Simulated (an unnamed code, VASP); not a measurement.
# Cross-check of Ba2YOsO6 between VASP and the unnamed code, part 2 of 2

Wanted: the spread between two codes on one cell, functional and k mesh. The cell is taken from a series of runs on this material, whose earlier steps may have relaxed, scaled, displaced or heated it; both programs get it as it stands.

VASP 6.6.1 and the unnamed code.

So far: Starting point; the unnamed code: relaxation of cell and atoms, PBEsol.

### Step 3. VASP: relaxation of cell and atoms, PBEsol

Level of this step: PBEsol, spin-polarised from a ferromagnetic start; plane waves and PAW (Ba_sv, Y_sv, Os, O) (VASP).

The same cell, functional, mesh and smearing now go to VASP, with its own data sets.

Lines of VASP's logs that name or quote its potential files are left out.

Contents of INCAR:

```
SYSTEM = Ba2YOsO6
PREC = Accurate
ENCUT = 600
EDIFF = 1E-07
NELM = 200
ISMEAR = 0
SIGMA = 0.1
LREAL = .FALSE.
ALGO = Normal
GGA = PS
NBANDS = 54
ISPIN = 2
MAGMOM = 0.02 0.02 0.01 1.11 0.1 0.1 0.1 0.1 0.1 0.1
LASPH = .TRUE.
LMAXMIX = 4
LORBIT = 11
LWAVE = .FALSE.
LCHARG = .FALSE.
ISIF = 3
IBRION = 2
NSW = 80
EDIFFG = -0.005
GGA_COMPAT = .FALSE.
NELMIN = 4
KPAR = 2
```

Contents of POSCAR:

```
Ba2YOsO6
1.0
    0.0000000000      4.1770500000      4.1770500000
    4.1770500000      0.0000000000      4.1770500000
    4.1770500000      4.1770500000      0.0000000000
Ba Y Os O
2 1 1 6
Direct
    0.7500000000      0.7500000000      0.7500000000
    0.2500000000      0.2500000000      0.2500000000
    0.5000000000      0.5000000000      0.5000000000
    0.0000000000      0.0000000000      1.0000000000
    0.7650219653      0.7650219653      0.2349780347
    0.2349780347      0.7650219653      0.2349780347
    0.7650219653      0.2349780347      0.2349780347
    0.2349780347      0.2349780347      0.7650219653
    0.7650219653      0.2349780347      0.7650219653
    0.2349780347      0.7650219653      0.7650219653
```

Contents of KPOINTS:

```
Automatic mesh
0
Gamma
6 6 6
0 0 0
```

PAW data sets: Ba_sv, Y_sv, Os and O (PBE family, release 64).

Launch:

```sh
$ mpirun -np 2 vasp_std
```

Numbers of over 12 decimals in the logs are rounded to 6 here.

Output:

```text
[banner, memory and clock lines left out]
running    2 mpi-ranks, on    1 nodes
 distrk:  each k-point on    1 cores,    2 groups
 distr:  one band on    1 cores,    1 groups

 POSCAR found type information on POSCAR BaY OsO
 POSCAR found :  4 types and      10 ions
|                                                                             |
|               ----> ADVICE to this user running VASP <----                  |
|                                                                             |
|     You enforced a specific xc type in the INCAR file but a different       |
|     [... a line on the potential file left out ...]
|     I HOPE YOU KNOW WHAT YOU ARE DOING!                                     |
|                                                                             |

 LDA part: xc-table for (Slater+PW92), standard interpolation
 POSCAR, INCAR and KPOINTS ok, starting setup
 FFT: planning ... GRIDC
 FFT: planning ... GRID_SOFT
 FFT: planning ... GRID
 WAVECAR not read
 entering main loop
       N       E                     dE             d eps       ncg     rms          rms(c)
DAV:   1     0.548423809183E+03    0.54842E+03   -0.41292E+04  3552   0.149E+03
DAV:   2    -0.491226829457E+02   -0.59755E+03   -0.56933E+03  4176   0.351E+02
DAV:   3    -0.917206117778E+02   -0.42598E+02   -0.41912E+02  4282   0.928E+01
DAV:   4    -0.937257688639E+02   -0.20052E+01   -0.19943E+01  5426   0.173E+01
DAV:   5    -0.937526338875E+02   -0.26865E-01   -0.26847E-01  4288   0.196E+00    0.688E+01
DAV:   6    -0.812168238573E+02    0.12536E+02   -0.60964E+01  4484   0.367E+01    0.360E+01
DAV:   7    -0.800724965334E+02    0.11443E+01   -0.97411E+00  4572   0.183E+01    0.297E+01
DAV:   8    -0.798402458434E+02    0.23225E+00   -0.99458E-01  4816   0.500E+00    0.110E+01
DAV:   9    -0.798432362117E+02   -0.29904E-02   -0.28122E-01  5064   0.236E+00    0.259E+00
DAV:  10    -0.798333427648E+02    0.98934E-02   -0.51868E-02  4598   0.129E+00    0.113E+00
DAV:  11    -0.798356820821E+02   -0.23393E-02   -0.93694E-03  4364   0.442E-01    0.582E-01
DAV:  12    -0.798353954017E+02    0.28668E-03   -0.20965E-03  4660   0.263E-01    0.341E-01
DAV:  13    -0.798355321533E+02   -0.13675E-03   -0.53720E-04  4856   0.969E-02    0.150E-01
DAV:  14    -0.798355247527E+02    0.74006E-05   -0.93507E-05  4724   0.514E-02    0.415E-02
DAV:  15    -0.798355238300E+02    0.92263E-06   -0.17791E-05  4648   0.213E-02    0.148E-02
DAV:  16    -0.798355242147E+02   -0.38467E-06   -0.51441E-06  4480   0.115E-02    0.739E-03
DAV:  17    -0.798355241585E+02    0.56169E-07   -0.67024E-07  3862   0.329E-03
   1 F= -.79835524E+02 E0= -.79826696E+02  d E =-.798355E+02  mag=     2.6688
[...]
2 F= -.79838739E+02 E0= -.79830114E+02  d E =-.321525E-02  mag=     2.6833
[...]
3 F= -.79839841E+02 E0= -.79831154E+02  d E =-.431640E-02  mag=     2.6790
[...]
4 F= -.79839839E+02 E0= -.79831154E+02  d E =-.431443E-02  mag=     2.6792
[...]
5 F= -.79839827E+02 E0= -.79830992E+02  d E =0.119893E-04  mag=     2.6678
 trial-energy change:    0.000012  1 .order    0.000011   -0.000158    0.000180
 step:   0.4337(harm=  0.4367)  dis= 0.00014  next Energy=   -79.839875 (dE=-0.365E-04)
 bond charge predicted
       N       E                     dE             d eps       ncg     rms          rms(c)
DAV:   1    -0.798401202054E+02   -0.29362E-03   -0.69485E-03  3748   0.396E-01    0.156E-01
DAV:   2    -0.798399176188E+02    0.20259E-03   -0.77312E-04  4074   0.120E-01    0.105E-01
DAV:   3    -0.798398847536E+02    0.32865E-04   -0.68129E-05  4792   0.468E-02    0.437E-02
DAV:   4    -0.798398759417E+02    0.88118E-05   -0.51237E-05  5124   0.283E-02    0.355E-02
DAV:   5    -0.798398762825E+02   -0.34075E-06   -0.49988E-06  4960   0.867E-03    0.233E-02
DAV:   6    -0.798398760204E+02    0.26212E-06   -0.50748E-07  4818   0.301E-03    0.131E-02
DAV:   7    -0.798398753249E+02    0.69546E-06   -0.44809E-07  4722   0.294E-03    0.369E-03
DAV:   8    -0.798398752633E+02    0.61625E-07   -0.92935E-08  2488   0.127E-03
   6 F= -.79839875E+02 E0= -.79831121E+02  d E =-.366730E-04  mag=     2.6739
 curvature:  -0.23 expect dE=-0.104E-05 dE for cont linesearch -0.841E-08
 trial: gam=-0.03082 g(F)=  0.443E-05 g(S)=  0.165E-06 ort = 0.255E-05 (trialstep = 0.835E+00)
 search vector abs. value=  0.461E-05
 reached required accuracy - stopping structural energy minimisation
```

From OUTCAR (step 3):

```text
ion  position               nearest neighbor table
   1  0.750  0.750  0.750-   5 2.96   9 2.96  10 2.96   5 2.96   6 2.96   7 2.96   7 2.96   8 2.96
                             9 2.96   6 2.96   8 2.96  10 2.96   3 3.62   3 3.62   4 3.62   3 3.62
   2  0.250  0.250  0.250-   5 2.96   7 2.96   9 2.96   5 2.96   6 2.96  10 2.96   8 2.96   9 2.96
                            10 2.96   6 2.96   7 2.96   8 2.96   4 3.62   4 3.62   4 3.62   3 3.62
   3  0.500  0.500  0.500-   5 2.21   6 2.21   7 2.21   8 2.21   9 2.21  10 2.21   2 3.62   2 3.62
                             2 3.62   1 3.62   1 3.62   1 3.62   2 3.62   1 3.62
   4  0.000  0.000  0.000-   5 1.96   6 1.96   7 1.96   8 1.96   9 1.96  10 1.96   1 3.62   1 3.62
                             1 3.62   2 3.62   2 3.62   2 3.62   2 3.62   1 3.62
   5  0.765  0.765  0.235-   4 1.96   3 2.21   1 2.96   1 2.96   2 2.96   2 2.96
   6  0.235  0.765  0.235-   4 1.96   3 2.21   2 2.96   1 2.96   1 2.96   2 2.96
   7  0.765  0.235  0.235-   4 1.96   3 2.21   2 2.96   1 2.96   1 2.96   2 2.96
   8  0.235  0.235  0.765-   4 1.96   3 2.21   2 2.96   1 2.96   1 2.96   2 2.96
   9  0.765  0.235  0.765-   4 1.96   3 2.21   1 2.96   1 2.96   2 2.96   2 2.96
  10  0.235  0.765  0.765-   4 1.96   3 2.21   1 2.96   1 2.96   2 2.96   2 2.96

  LATTYP: Found a face centered cubic cell.
 ALAT       =     8.3541000000

 Subroutine GETGRP returns: Found 48 space group operations
 (whereof 48 operations were pure point group operations)

The static configuration has the point symmetry O_h .

 Found     16 irreducible k-points:

   k-points           NKPTS =     16   k-points in BZ     NKDIM =     16   number of bands    NBANDS=     54

   dimension x,y,z NGX =    48 NGY =   48 NGZ =   48
   dimension x,y,z NGXF=    96 NGYF=   96 NGZF=   96

   ENCUT  =  600.0 eV  44.10 Ry    6.64 a.u.  11.80 11.80 11.80*2*pi/ulx,y,z

   NELECT =      75.0000    total number of electrons

 k-points in reciprocal lattice and weights: Automatic mesh
   0.00000000  0.00000000  0.00000000       0.005
   0.16666667  0.00000000  0.00000000       0.037
   0.33333333  0.00000000  0.00000000       0.037
   0.50000000  0.00000000  0.00000000       0.019
   0.16666667  0.16666667  0.00000000       0.028
   0.33333333  0.16666667  0.00000000       0.111
   0.50000000  0.16666667  0.00000000       0.111
  -0.33333333  0.16666667  0.00000000       0.111
  -0.16666667  0.16666667  0.00000000       0.056
[...]
-0.33333333  0.33333333  0.16666667       0.111
  -0.33333333  0.50000000  0.16666667       0.056

 average (electrostatic) potential at core
       1 -34.6793       2 -34.6793       3 -34.6388       4 -49.4675       5 -70.9045
       6 -70.9045       7 -70.9045       8 -70.9045       9 -70.9045      10 -70.9045

 E-fermi :   4.2358

 spin component 1
 k-point     1 :       0.0000    0.0000    0.0000
  band No.  band energies     occupation
    ...
     35       2.2302      1.00000
     36       2.2302      1.00000
     37       3.2985      1.00000
     38       3.2986      1.00000
     39       3.2987      1.00000
     40       6.9197      0.00000
     41       6.9197      0.00000
     42       7.6232      0.00000
     43       7.6234      0.00000
     44       8.0911      0.00000
    ...

 k-point     2 :       0.1667    0.0000    0.0000
  band No.  band energies     occupation
    ...
     35       2.0790      1.00000
     36       2.1608      1.00000
     37       3.4058      1.00000
     38       3.5016      1.00000
     39       3.5017      1.00000
     40       7.2623      0.00000
     41       7.2623      0.00000
     42       7.8897      0.00000
     43       7.8899      0.00000
     44       8.2475      0.00000
    ...

 k-point     3 :       0.3333    0.0000    0.0000
  band No.  band energies     occupation
    ...
     35       1.7879      1.00000
     36       1.9841      1.00000
     37       3.6237      1.00000
     38       3.8010      1.00000
     39       3.8011      1.00000
     40       7.9938      0.00000
     41       7.9938      0.00000
     42       8.3365      0.00000
     43       8.3366      0.00000
     44       8.4339      0.00000
    ...

 k-point     4 :       0.5000    0.0000    0.0000
  band No.  band energies     occupation
    ...
     35       1.6428      1.00000
     36       1.8383      1.00000
     37       3.7416      1.00000
     38       3.9248      0.99999
     39       3.9249      0.99999
     40       8.1767      0.00000
     41       8.1767      0.00000
     42       8.6176      0.00000
     43       8.6178      0.00000
     44       8.7262      0.00000
    ...

 k-point     5 :       0.1667    0.1667    0.0000
  band No.  band energies     occupation
    ...
     35       1.9922      1.00000
     36       2.2114      1.00000
     37       3.1888      1.00000
     38       3.6710      1.00000
     39       3.6710      1.00000
     40       7.2805      0.00000
     41       7.4069      0.00000
     42       7.6819      0.00000
     43       8.0015      0.00000
     44       8.3638      0.00000
    ...

 k-point     6 :       0.3333    0.1667    0.0000
  band No.  band energies     occupation
    ...
     35       1.7568      1.00000
     36       2.1084      1.00000
     37       3.3165      1.00000
     38       3.9025      1.00000
     39       3.9325      0.99999
     40       7.7292      0.00000
     41       8.0668      0.00000
     42       8.0781      0.00000
     43       8.2219      0.00000
     44       8.4585      0.00000
    ...

  Total        0.0033715      0.0033715      0.0033715      0.0000000     -0.0000000      0.0000000
  in kB        0.0372171      0.0372171      0.0372171      0.0000000     -0.0000000      0.0000000
  external PRESSURE =       0.0372171 kB  Pullay stress =       0.0000000 kB

  energy-cutoff  :      600.00
  volume of cell :      145.14
      direct lattice vectors                 reciprocal lattice vectors
    -0.000000000  4.171119002  4.171119002    -0.119871910  0.119871910  0.119871910
     4.171119002  0.000000000  4.171119002     0.119871910 -0.119871910  0.119871910
     4.171119002  4.171119002  0.000000000     0.119871910  0.119871910 -0.119871910

 POSITION                                       TOTAL-FORCE (eV/Angst)
 -----------------------------------------------------------------------------------
      6.25668      6.25668      6.25668        -0.000000      0.000000     -0.000000
      2.08556      2.08556      2.08556        -0.000000      0.000000      0.000000
      4.17112      4.17112      4.17112        -0.000000      0.000000     -0.000000
      0.00000      0.00000      0.00000         0.000000      0.000000     -0.000000
      4.17112      4.17112      6.37577         0.000000      0.000000      0.003914
      4.17112      1.96647      4.17112         0.000000     -0.003914     -0.000000
      1.96647      4.17112      4.17112        -0.003914      0.000000     -0.000000
      4.17112      4.17112      1.96647         0.000000      0.000000     -0.003914
      4.17112      6.37577      4.17112         0.000000      0.003914      0.000000
      6.37577      4.17112      4.17112         0.003914      0.000000      0.000000
 -----------------------------------------------------------------------------------
    total drift:                                0.000000      0.000000      0.000000

  FREE ENERGIE OF THE ION-ELECTRON SYSTEM (eV)
  ---------------------------------------------------
  free  energy   TOTEN  =       -79.8398752633 eV

  energy  without entropy=      -79.8223670081  energy(sigma->0) =      -79.83112114

 reached required accuracy - stopping structural energy minimisation

 total charge
# of ion       s       p       d       f       tot
--------------------------------------------------
    1        1.996   5.612   0.277   0.000   7.886
    2        1.996   5.612   0.277   0.000   7.886
    3        2.195   6.614   1.187   0.209  10.205
    4        0.626   0.952   5.785   0.000   7.364
    5        1.552   3.443   0.000   0.000   4.995
    6        1.552   3.443   0.000   0.000   4.995
    7        1.552   3.443   0.000   0.000   4.995
    8        1.552   3.443   0.000   0.000   4.995
    9        1.552   3.443   0.000   0.000   4.995
   10        1.552   3.443   0.000   0.000   4.995
--------------------------------------------------
tot         16.128  39.448   7.526   0.209  63.311

 magnetization (x)
# of ion       s       p       d       f       tot
--------------------------------------------------
    1        0.002   0.004   0.012   0.000   0.019
    2        0.002   0.004   0.012   0.000   0.019
    3       -0.002  -0.003   0.027   0.008   0.030
    4        0.013   0.011   1.739   0.000   1.763
    5        0.001   0.094   0.000   0.000   0.095
    6        0.001   0.094   0.000   0.000   0.095
    7        0.001   0.094   0.000   0.000   0.095
    8        0.001   0.094   0.000   0.000   0.095
    9        0.001   0.094   0.000   0.000   0.095
   10        0.001   0.094   0.000   0.000   0.095
--------------------------------------------------
tot          0.021   0.582   1.791   0.008   2.402

[... 6 further parts left out ...]
```

The cell holds one magnetic atom, so no antiferromagnetic order fits into it.

### Step 4. Comparison

Known differences besides the potentials themselves: VASP starts from the moments at which the unnamed code ended; the data sets hold 83 valence electrons in the unnamed code (on its default PAW (the set named soft_2) files) and 75 in VASP; the cutoff is 420 eV in the unnamed code and 600 eV in VASP; the unnamed code makes its cores anew for this functional, VASP keeps those of its PBE data sets; the unnamed code adds a Pulay correction to the stress that steers its cell, VASP none; site moments are counted in spheres of each program's own size. Total energies have different zeros and are not compared.

Both answers:

```tsv
quantity	unnamed code	VASP	difference
volume (Å³)	143.74	145.14	-0.96 %
edge a after relaxation, in the typed setting (Å)	5.880	5.899	-0.32 %
total moment (μB)	2.63	2.67	-0.05
moment on Os4 (μB)	1.11	1.76	-0.65
moment on O7 (μB)	0.10	0.10	+0.01
moment on O6 (μB)	0.10	0.10	+0.01
moment on O5 (μB)	0.10	0.10	+0.01
moment on O8 (μB)	0.10	0.10	+0.01
moment on O9 (μB)	0.10	0.10	+0.01
moment on O10 (μB)	0.10	0.10	+0.01
```

### Step 5. Results

| Item | Value |
| --- | --- |
| difference in volume (relaxation of cell and atoms, PBEsol) | -0.96 % |

What this shows: The difference in volume is -0.96 % (relaxation of cell and atoms, PBEsol), within the 1.2 % picked in this series as the mark of a large difference, as far as the stopping tolerances let one tell. The data sets hold unlike numbers of valence electrons (83 in the unnamed code and 75 in VASP), so part of the differences may come from the potentials. 1 further pair of this series is not shown here. How closely two codes agree says nothing of how well the functional describes the real material.

[Lines on the potential files, build, host, timing and source positions are cut from VASP's logs without a mark.]

[Logs are printed without paths, hosts, clocks, repeated set-up lines and the standing remarks that a program may print on its own settings, such as how far it seeks lower states.]

[Hosts, paths, dates, database ids (printed as entryN), source tags and the programs' standing remarks are cut or masked in the printed files.]

[VASP runs that did not converge can be left out without a line of their own.]
